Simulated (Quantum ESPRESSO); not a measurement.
# TiOs (P1) in Quantum ESPRESSO: reference runs

Aim: a first look at TiOs with PBE, on the cell as given.

Program: Quantum ESPRESSO 7.5. These are calculated values, not measurements. Logs are shortened: lines on timing, memory, paths and dates and some standing lists are left out, and cuts for length are marked.

## (1) The structure

The typed cell holds 2 atoms: a = 3.080 Å, b = 3.080 Å, c = 3.080 Å, α = 90.00°, β = 90.00°, γ = 90.00°.

## (2) Single point, PBE

pw.in

```
&CONTROL
  calculation = 'scf'
  prefix = 'pwscf'
  outdir = './tmp'
  pseudo_dir = './pseudo'
  tprnfor = .true.
  tstress = .true.
  disk_io = 'nowf'
/
&SYSTEM
  ibrav = 0
  nat = 2
  ntyp = 2
  ecutwfc = 55
  ecutrho = 440
  nbnd = 21
  occupations = 'smearing'
  smearing = 'fd'
  degauss = 0.00367493
/
&ELECTRONS
  conv_thr = 4d-10
  electron_maxstep = 120
  mixing_beta = 0.5
/
ATOMIC_SPECIES
Ti    47.8670 ti_pbe_v1.4.uspp.F.UPF
Os   190.2300 Os_pbe_v1.2.uspp.F.UPF
CELL_PARAMETERS angstrom
   3.0800000000    0.0000000000    0.0000000000
   0.0000000000    3.0800000000    0.0000000000
   0.0000000000    0.0000000000    3.0800000000
ATOMIC_POSITIONS crystal
Ti     0.4752970400    0.5132766100    0.4987593600
Os     0.0247029600    0.9867233900    0.0012406400
K_POINTS automatic
9 9 9 0 0 0
```

Potentials or basis: SSSP 1.3 efficiency PBE.

The run is started by

```sh
OMP_NUM_THREADS=1 pw.x -in pw.in > pw.out
```

pw.out:

```text
This program is part of the open-source Quantum ESPRESSO suite
     for quantum simulation of materials; please cite
[... 6 lines left out ...]
     --------------------
     sticks:   dense  smooth     PW     G-vecs:    dense   smooth      PW
     Sum        1201     593    185                30839    10827    1863

     Using Slab Decomposition

     bravais-lattice index     =            0
     lattice parameter (alat)  =       5.8204  a.u.
     unit-cell volume          =     197.1736 (a.u.)^3
     number of atoms/cell      =            2
     number of atomic types    =            2
     number of electrons       =        28.00
     number of Kohn-Sham states=           21
     kinetic-energy cutoff     =      55.0000  Ry
     charge density cutoff     =     440.0000  Ry
     scf convergence threshold =      4.0E-10
     mixing beta               =       0.5000
     number of iterations used =            8  plain     mixing
     Exchange-correlation= SLA  PW   PBE  PBE
                           (   1   4   3   4   0   0   0)

     celldm(1)=   5.820356  celldm(2)=   0.000000  celldm(3)=   0.000000
     celldm(4)=   0.000000  celldm(5)=   0.000000  celldm(6)=   0.000000

     crystal axes: (cart. coord. in units of alat)
               a(1) = (   1.000000   0.000000   0.000000 )
               a(2) = (   0.000000   1.000000   0.000000 )
               a(3) = (   0.000000   0.000000   1.000000 )

     reciprocal axes: (cart. coord. in units 2 pi/alat)
               b(1) = (  1.000000  0.000000  0.000000 )
               b(2) = (  0.000000  1.000000  0.000000 )
               b(3) = (  0.000000  0.000000  1.000000 )

     PseudoPot. # 1 for Ti read from file:
     ti_pbe_v1.4.uspp.F.UPF
     Pseudo is Ultrasoft + core correction, Zval = 12.0
     Generated by new atomic code, or converted to UPF format
     Using radial grid of  851 points,  6 beta functions with:
                l(1) =   0
                l(2) =   0
                l(3) =   1
                l(4) =   1
                l(5) =   2
                l(6) =   2
     Q(r) pseudized with  6 coefficients,  rinner =    1.000   1.000   1.000
                                                       1.000   1.000

     PseudoPot. # 2 for Os read from file:
     Os_pbe_v1.2.uspp.F.UPF
     Pseudo is Ultrasoft + core correction, Zval = 16.0
     Generated by new atomic code, or converted to UPF format
     Using radial grid of  983 points,  8 beta functions with:
                l(1) =   0
                l(2) =   0
                l(3) =   1
                l(4) =   1
                l(5) =   2
                l(6) =   2
                l(7) =   3
                l(8) =   3
     Q(r) pseudized with  8 coefficients,  rinner =    1.150   1.150   1.150
                                                       1.150   1.150   1.150
                                                       1.150

     atomic species   valence    mass     pseudopotential
     Ti               12.00    47.86700     Ti( 1.00)
     Os               16.00   190.23000     Os( 1.00)

     No symmetry found

   Cartesian axes

     site n.     atom                  positions (alat units)
         1        Ti     tau(   1) = (   0.4752970   0.5132766   0.4987594  )
         2        Os     tau(   2) = (   0.0247030   0.9867234   0.0012406  )

     number of k points=   365  Fermi-Dirac smearing, width (Ry)=  0.0037

     Number of k-points >= 100: set verbosity='high' to print them.

     Dense  grid:    30839 G-vectors     FFT dimensions: (  40,  40,  40)

     Smooth grid:    10827 G-vectors     FFT dimensions: (  27,  27,  27)

     Check: negative core charge=   -0.000002

     Initial potential from superposition of free atoms

     starting charge      26.4999, renormalised to      28.0000

     negative rho (up, down):  1.322E-01 0.000E+00
     Starting wfcs are   23 randomized atomic wfcs

     Self-consistent Calculation

     iteration #  1     ecut=    55.00 Ry     beta= 0.50
     Davidson diagonalization with overlap
     ethr =  1.00E-02,  avg # of iterations =  2.3

     negative rho (up, down):  1.409E-01 0.000E+00

     total energy              =    -317.09352034 Ry
     estimated scf accuracy    <       1.88992247 Ry

     iteration #  2     ecut=    55.00 Ry     beta= 0.50
     Davidson diagonalization with overlap
     ethr =  6.75E-03,  avg # of iterations =  2.0

     negative rho (up, down):  1.281E-01 0.000E+00

     total energy              =    -317.44870633 Ry
     estimated scf accuracy    <       4.26751730 Ry

     iteration #  3     ecut=    55.00 Ry     beta= 0.50
     Davidson diagonalization with overlap
     ethr =  6.75E-03,  avg # of iterations =  1.8

     negative rho (up, down):  1.255E-01 0.000E+00

     total energy              =    -317.90809496 Ry
     estimated scf accuracy    <       0.03514720 Ry

     iteration #  4     ecut=    55.00 Ry     beta= 0.50
     Davidson diagonalization with overlap
     ethr =  1.26E-04,  avg # of iterations =  2.6

     negative rho (up, down):  1.258E-01 0.000E+00

     total energy              =    -317.88676771 Ry
     estimated scf accuracy    <       0.17473786 Ry

     iteration #  5     ecut=    55.00 Ry     beta= 0.50
     Davidson diagonalization with overlap
     ethr =  1.26E-04,  avg # of iterations =  2.2

     negative rho (up, down):  1.244E-01 0.000E+00

     total energy              =    -317.91950953 Ry
     estimated scf accuracy    <       0.04980346 Ry

     iteration #  6     ecut=    55.00 Ry     beta= 0.50
     Davidson diagonalization with overlap
     ethr =  1.26E-04,  avg # of iterations =  1.1

     negative rho (up, down):  1.244E-01 0.000E+00

     total energy              =    -317.92484923 Ry
     estimated scf accuracy    <       0.00005128 Ry

     iteration #  7     ecut=    55.00 Ry     beta= 0.50
     Davidson diagonalization with overlap
     ethr =  1.83E-07,  avg # of iterations =  3.0

     negative rho (up, down):  1.246E-01 0.000E+00

     total energy              =    -317.92487918 Ry
     estimated scf accuracy    <       0.00001351 Ry

     iteration #  8     ecut=    55.00 Ry     beta= 0.50
     Davidson diagonalization with overlap
     ethr =  4.83E-08,  avg # of iterations =  2.0

     negative rho (up, down):  1.246E-01 0.000E+00

     total energy              =    -317.92488120 Ry
     estimated scf accuracy    <       0.00000930 Ry

     iteration #  9     ecut=    55.00 Ry     beta= 0.50
     Davidson diagonalization with overlap
     ethr =  3.32E-08,  avg # of iterations =  1.1

     negative rho (up, down):  1.247E-01 0.000E+00

     total energy              =    -317.92488274 Ry
     estimated scf accuracy    <       0.00000096 Ry

     iteration # 10     ecut=    55.00 Ry     beta= 0.50
     Davidson diagonalization with overlap
     ethr =  3.44E-09,  avg # of iterations =  1.4

     negative rho (up, down):  1.247E-01 0.000E+00

     total energy              =    -317.92488281 Ry
     estimated scf accuracy    <       0.00000004 Ry

     iteration # 11     ecut=    55.00 Ry     beta= 0.50
     Davidson diagonalization with overlap
     ethr =  1.49E-10,  avg # of iterations =  3.8

     negative rho (up, down):  1.247E-01 0.000E+00

     End of self-consistent calculation

     Number of k-points >= 100: set verbosity='high' to print the bands.

     the Fermi energy is    20.5527 ev

!    total energy              =    -317.92488282 Ry
     estimated scf accuracy    <          3.2E-10 Ry
     smearing contrib. (-TS)   =      -0.00031586 Ry
     internal energy E=F+TS    =    -317.92456696 Ry

     The total energy is F=E-TS. E is the sum of the following terms:
     one-electron contribution =     -60.95745968 Ry
     hartree contribution      =      46.09627511 Ry
     xc contribution           =     -55.59911184 Ry
     ewald contribution        =    -247.46427056 Ry

     convergence has been achieved in  11 iterations

     negative rho (up, down):  1.247E-01 0.000E+00

     Forces acting on atoms (cartesian axes, Ry/au):

     atom    1 type  1   force =     0.04406417   -0.02410344    0.00227209
     atom    2 type  2   force =    -0.04406417    0.02410344   -0.00227209

     Total force =     0.071103     Total SCF correction =     0.000018

     Computing stress (Cartesian axis) and pressure

     negative rho (up, down):  1.247E-01 0.000E+00
          total   stress  (Ry/bohr**3)                   (kbar)     P=       61.28
   0.00036735  -0.00007121   0.00000689           54.04      -10.48        1.01
  -0.00007121   0.00042835  -0.00000405          -10.48       63.01       -0.60
   0.00000689  -0.00000405   0.00045402            1.01       -0.60       66.79

=------------------------------------------------------------------------------=
   JOB DONE.
=------------------------------------------------------------------------------=
```

Wall time 2.9 min (1 thread of AMD EPYC 7R13 (Zen 3), shared host); peak memory 0.48 GiB.

Results:

* Free energy: -4325.5884 eV
* Pressure: 6.1 GPa
* Largest force: 1.293 eV/Å
* Band gap on the k mesh: none (metal or under the smearing width)

Forces on the atoms (eV/Å):
```
Ti   1.133 -0.620  0.058
Os  -1.133  0.620 -0.058
```

Stress tensor (GPa, compression positive):
```
 5.40 -1.05  0.10
-1.05  6.30 -0.06
 0.10 -0.06  6.68
```

Levels at points of the mesh, in eV from the Fermi level:
```tsv
k point	band 10	band 11	band 12	band 13	band 14	band 15	band 16	band 17	band 18	band 19
(0.00, 0.00, 0.00)	-5.33	-5.23	-1.46	-1.27	-1.27	1.64	1.90	3.52	3.53	3.79
```

Caveat: forces of over 1 eV/Å show positions far from the minimum, so gaps and moduli don't describe the material at rest.
